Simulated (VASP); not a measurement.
# AlP (F-43m) in VASP: a series of runs, part 3 of 4

VASP 6.6.1.

### 4 G0W0 low-scaling quasiparticle levels, PBE

Input file POSCAR:

```
AlP
1.0
    0.0000000000      2.7255000000      2.7255000000
    2.7255000000      0.0000000000      2.7255000000
    2.7255000000      2.7255000000      0.0000000000
P Al
1 1
Direct
    0.7500000000      0.7500000000      0.7500000000
    0.0000000000      0.0000000000      0.0000000000
```

Input file INCAR.step1:

```
ALGO     = Normal         # electronic algorithm
EDIFF    = 1E-8           # SCF threshold, eV
ENCUT    = 500            # plane-wave cutoff, eV
GGA      = PE             # functional
ISMEAR   = 0              # smearing method
LASPH    = True           # aspherical terms in the spheres
LCHARG   = False          # write CHGCAR
LREAL    = False          # projectors in reciprocal space
LWAVE    = True           # write WAVECAR
NELM     = 60             # most SCF steps
PREC     = Accurate       # precision mode
SIGMA    = 0.01           # smearing width, eV
```

Input file INCAR.step2:

```
ALGO     = Exact          # electronic algorithm
EDIFF    = 1E-8           # SCF threshold, eV
ENCUT    = 500            # plane-wave cutoff, eV
GGA      = PE             # functional
ISMEAR   = 0              # smearing method
ISTART   = 1            
LASPH    = True           # aspherical terms in the spheres
LCHARG   = False          # write CHGCAR
LOPTICS  = True           # frequency-dependent dielectric function
LREAL    = False          # projectors in reciprocal space
LWAVE    = True           # write WAVECAR
NBANDS   = 102            # bands
NELM     = 1              # most SCF steps
PREC     = Accurate       # precision mode
SIGMA    = 0.01           # smearing width, eV
```

Input file INCAR.step3:

```
ALGO     = EVGW0R         # electronic algorithm
EDIFF    = 1E-8           # SCF threshold, eV
ENCUT    = 500            # plane-wave cutoff, eV
ENCUTGW  = 150            # cutoff of the response function
GGA      = PE             # functional
ISMEAR   = 0              # smearing method
ISTART   = 1            
LASPH    = True           # aspherical terms in the spheres
LCHARG   = False          # write CHGCAR
LREAL    = False          # projectors in reciprocal space
LWAVE    = False          # write WAVECAR
NBANDS   = 102            # bands
NBANDSGW = 12           
NELMGW   = 1            
NOMEGA   = 12             # frequency points
PREC     = Accurate       # precision mode
PRECFOCK = Fast         
SIGMA    = 0.01           # smearing width, eV
```

Input file KPOINTS:

```
k-points
0
Gamma
  3 3 3
```

Potentials or basis: VASP PAW PBE potentials, release 64 (P_GW, Al_GW).

Command:

```bash
> cat potpaw_PBE.64/P_GW/POTCAR potpaw_PBE.64/Al_GW/POTCAR > POTCAR
> cp INCAR.step1 INCAR
> mpirun -np 1 vasp_std > vasp.out
> cp INCAR.step2 INCAR
> mpirun -np 1 vasp_std > vasp.out
> cp INCAR.step3 INCAR
> mpirun -np 1 vasp_std > vasp.out
```

OUTCAR:

```text
EDIFF = 1E-8
   ENCUT = 500
   ENCUTGW = 150
   GGA = PE
   ISMEAR = 0
   ISTART = 1
   LASPH = True
   LREAL = False
   NELMGW = 1
   PREC = Accurate
   PRECFOCK = Fast

 ion  position               nearest neighbor table
   1  0.750  0.750  0.750-   2 2.36   2 2.36   2 2.36   2 2.36
   2  0.000  0.000  0.000-   1 2.36   1 2.36   1 2.36   1 2.36

  LATTYP: Found a face centered cubic cell.
 ALAT       =     5.4510000000

  Lattice vectors:

 A1 = (   0.0000000000,   2.7255000000,   2.7255000000)
 A2 = (   2.7255000000,   0.0000000000,   2.7255000000)
 A3 = (   2.7255000000,   2.7255000000,   0.0000000000)

Analysis of symmetry for initial positions (statically):
=====================================================================
 Subroutine PRICEL returns:
 Original cell was already a primitive cell.

 Routine SETGRP: Setting up the symmetry group for a
 face centered cubic supercell.

 Subroutine GETGRP returns: Found 24 space group operations
 (whereof 24 operations were pure point group operations)
 out of a pool of 48 trial point group operations.

The static configuration has the point symmetry T_d .

Analysis of symmetry for dynamics (positions and initial velocities):
=====================================================================
 Subroutine PRICEL returns:
 Original cell was already a primitive cell.

 Routine SETGRP: Setting up the symmetry group for a
 face centered cubic supercell.

 Subroutine GETGRP returns: Found 24 space group operations
 (whereof 24 operations were pure point group operations)
 out of a pool of 48 trial point group operations.

The dynamic configuration has the point symmetry T_d .

 Subroutine INISYM returns: Found 24 space group operations
 (whereof 24 operations are pure point group operations),
 and found     1 'primitive' translations

----------------------------------------------------------------------------------------

                                     Primitive cell

  volume of cell :      40.4919

  direct lattice vectors                    reciprocal lattice vectors
     0.000000000  2.725500000  2.725500000    -0.183452578  0.183452578  0.183452578
     2.725500000  0.000000000  2.725500000     0.183452578 -0.183452578  0.183452578
     2.725500000  2.725500000  0.000000000     0.183452578  0.183452578 -0.183452578

  length of vectors
     3.854439064  3.854439064  3.854439064     0.317749185  0.317749185  0.317749185

  position of ions in fractional coordinates (direct lattice)
     0.750000000  0.750000000  0.750000000
     0.000000000  0.000000000  0.000000000
[... 46 lines left out ...]
 SYSTEM =  unknown system
   PREC   = accura    normal or accurate (medium, high low for compatibility)
   ISTART =      1    job   : 0-new  1-cont  2-samecut
   ICHARG =      0    charge: 1-file 2-atom 10-const
   ISPIN  =      1    spin polarized calculation?
   LNONCOLLINEAR =      F non collinear calculations
   LSORBIT =      F    spin-orbit coupling
   LASPH  =      T    aspherical Exc in radial PAW
   ENCUT  =  500.0 eV  36.75 Ry    6.06 a.u.   7.03  7.03  7.03*2*pi/ulx,y,z
   NELM   =     60;   NELMIN=  2; NELMDL=  0     # of ELM steps
   EDIFF  = 0.1E-07   stopping-criterion for ELM
   LREAL  =      F    real-space projection
   EDIFFG = 0.1E-06   stopping-criterion for IOM
   NSW    =      0    number of steps for IOM
   IBRION =     -1    ionic relax: 0-MD 1-quasi-New 2-CG
   NFREE  =      0    steps in history (QN), initial steepest desc. (CG)
   ISIF   =      0    stress and relaxation
   ISYM   =      3    0-nonsym 1-usesym 2-fastsym
   POTIM  = 0.5000    time-step for ionic-motion
   TEBEG  =    0.0;   TEEND  =   0.0 temperature during run
   PSTRESS=    0.0 pullay stress
   NELECT =       8.0000    total number of electrons
   NUPDOWN=      -1.0000    fix difference up-down
   EMIN   =  10.00;   EMAX   =-10.00  energy-range for DOS
   EFERMI =   0.00;   METHOD = LEGACY
   ISMEAR =     0;   SIGMA  =   0.01  broadening in eV -4-tet -1-fermi 0-gaus
   EFERMI_NEDOS =   21; number of points for ismear=-14 and -15
   IALGO  =     38    algorithm
   IMIX   =      4    mixing-type and parameters
     AMIX     =   0.40;   BMIX     =  1.00
     AMIX_MAG =   1.60;   BMIX_MAG =  1.00
  volume/ion in A,a.u.               =      20.25       136.63
  Fermi-wavevector in a.u.,A,eV,Ry     =   0.953488  1.801831 12.369596  0.909140
  Thomas-Fermi vector in A             =   2.082148
   LORBIT       =      0    0 simple, 1 ext, 2 COOP (PROOUT), +10 PAW based schemes
   GGA     = PE    functional components
   LHFCALC =     T    Hartree Fock is set to
   PRECFOCK=fast      Normal, Fast or Accurate (Low or Medium for compatibility)
   ENCUT4O =  -1.0   cutoff for four orbital integrals eV
   NKREDX  =     1    reduce k-point grid by
   NKREDY  =     1    reduce k-point grid by
   NKREDZ  =     1    reduce k-point grid by
   AEXX    =    1.0000 exact exchange contribution
   HFSCREEN=    0.0000 screening length (either q_TF or 0.3 A-1)
   HFSCREENC=   0.0000 screening length for correlation (either q_TF or 0.3 A-1)
   ENCUTFOCK=  -1.0 apply spherical cutoff to Coloumb kernel
   IVDW    =     0    specifies the selected vdW correction
   LEPSILON=     F    determine dielectric tensor
   LRPA    =     F    only Hartree local field effects (RPA)
   LRPAFORCE           =     F    calculate RPA forces
   ENCUTGW             = 150.0    cutoff for response function in eV
   ENCUTGWSOFT         = 120.0    soft cutoff for Coulomb kernel in GW response function in eV
   ENCUTLF             =  -1.0    cutoff for local field effects
   NELMGW              =     1    number of iterations in solving QP/BSE equation
   NELMHF              =     1    number of iterations in the inner HF iteration
   NKREDLFX            =     1    NKREDLFY  =   1   NKREDLFZ  =   1
 non-spin polarized calculation
 Gauss-broadening in eV      SIGMA  =   0.01
  energy-cutoff  :      500.00
  volume of cell :       40.49
 maximum number of plane-waves:      1031
  NGX = 16; NGY = 16; NGZ = 16
   NGX = 13   NGY = 13   NGZ = 13
 maximum number of plane-waves:       172
 maximum number of plane-waves:     27725
 maximum number of plane-waves:      4573
 NGX is ok and might be reduce to    48

      cutoff energy     smooth cutoff   RPA   correlation   Hartree contr. to MP2
---------------------------------------------------------------------------------
            150.000           120.000      -10.9183221730      -19.2074449362
            142.857           114.286      -10.8969169172      -19.1824690099
            136.054           108.844      -10.8708502888      -19.1520477056
            129.576           103.661      -10.8383322596      -19.1140516076
            123.405            98.724      -10.8034578783      -19.0732136260
            117.529            94.023      -10.7632194887      -19.0260560640
            111.932            89.546      -10.7137552722      -18.9679937009
            106.602            85.282      -10.6562151735      -18.9001902865
  linear regression
  converged value                          -11.3191928977      -19.6773890533

 QP shifts evaluated in KS or natural orbital/ Bruckner basis
 k-point   1 :       0.0000    0.0000    0.0000
 band No.  KS-energies   sigma(KS)    QP-e(linear)    Z         QP-e(zeros)     Z        occupation    Imag(E_QP)    QP_DIFF TAG

      1      -7.5325      -8.1739      -7.9687       0.6801      -7.9664       0.6726       2.0000      -1.2292      -0.0000   2
      2       4.0187       3.2040       3.3984       0.7614       3.4017       0.7531       2.0000      -0.0047       0.0000   2
      3       4.0187       3.2040       3.3984       0.7614       3.4017       0.7531       2.0000      -0.0047       0.0000   2
      4       4.0187       3.2040       3.3984       0.7614       3.4017       0.7531       2.0000      -0.0047      -0.0000   2
      5       7.3454       7.7079       7.6259       0.7739       7.6252       0.7697       0.0000      -0.0112       0.0000   2
      6       8.5125       8.9310       8.8369       0.7750       8.8359       0.7702       0.0000      -0.0254       0.0000   2
      7       8.5125       8.9310       8.8369       0.7750       8.8359       0.7702       0.0000      -0.0254      -0.0000   2
      8       8.5125       8.9310       8.8369       0.7750       8.8359       0.7702       0.0000      -0.0254       0.0000   2
      9      12.7743      13.3513      13.2153       0.7644      13.2129       0.7557       0.0000      -0.0653       0.0000   2
     10      12.7743      13.3513      13.2153       0.7644      13.2129       0.7557       0.0000      -0.0653       0.0000   2
     11      14.2952      14.1171      14.1623       0.7465      14.1620       0.7490       0.0000      -0.1607      -0.0000   2
     12      16.2347      15.9997      16.0599       0.7437      16.0597       0.7463       0.0000      -0.3930       0.0000   2
[... 36 lines left out ...]
      1      -5.3117      -5.8389      -5.6653       0.6707      -5.6638       0.6648       2.0000      -0.7092       0.0000   2
      2      -0.9403      -1.9595      -1.6823       0.7281      -1.6751       0.7138       2.0000      -0.1178       0.0000   2
      3       0.4339      -0.5857      -0.3287       0.7480      -0.3225       0.7356       2.0000      -0.0695       0.0000   2
      4       2.5227       1.6141       1.8360       0.7558       1.8404       0.7459       2.0000      -0.0246       0.0000   2
      5       6.7838       6.9608       6.9226       0.7843       6.9224       0.7824       0.0000      -0.0054      -0.0000   2
      6      10.3998      10.7217      10.6478       0.7705      10.6472       0.7665       0.0000      -0.0524       0.0000   2
      7      11.5508      11.9569      11.8584       0.7575      11.8573       0.7519       0.0000      -0.0899       0.0000   2
      8      11.8211      12.3195      12.2002       0.7606      12.1986       0.7539       0.0000      -0.0794      -0.0000   2
      9      12.9109      13.3345      13.2322       0.7586      13.2309       0.7524       0.0000      -0.1058      -0.0000   2
     10      12.9181      13.1638      13.1002       0.7409      13.0997       0.7373       0.0000      -0.1481      -0.0000   2
     11      19.2467      19.2058      19.2163       0.7425      19.2163       0.7430       0.0000      -0.5295      -0.0000   2
     12      19.7012      19.5898      19.6190       0.7378      19.6189       0.7390       0.0000      -0.6034      -0.0000   2

  HF+RPA corr. energy TOTEN  =       -28.69623547 eV

  HF+E_corr(extrapolated)    =       -29.09710620 eV
```

It took 9.8 min on 1 thread of Intel Xeon Platinum 8559C (Emerald Rapids), shared host; peak memory 4.7 GiB.

What came out:

* Band gap on the k mesh, mean-field level: 2.15 eV, indirect (least direct gap 3.33 eV)
* Quasiparticle gap: 2.87 eV
* Least direct quasiparticle gap: 4.22 eV
* RPA correlation energy: -5.660 eV/atom
* RPA correlation energy per cell: -11.319 eV

Caveat: the k mesh is coarse (spacing up to 0.67 Å⁻¹), so the values aren't converged; bands, screening cutoff and mesh are small and nothing is extrapolated, so the quasiparticle values aren't converged; an odd mesh through Γ misses points on the zone boundary, where band edges often lie.

(Part 3 of 4 ends here.)
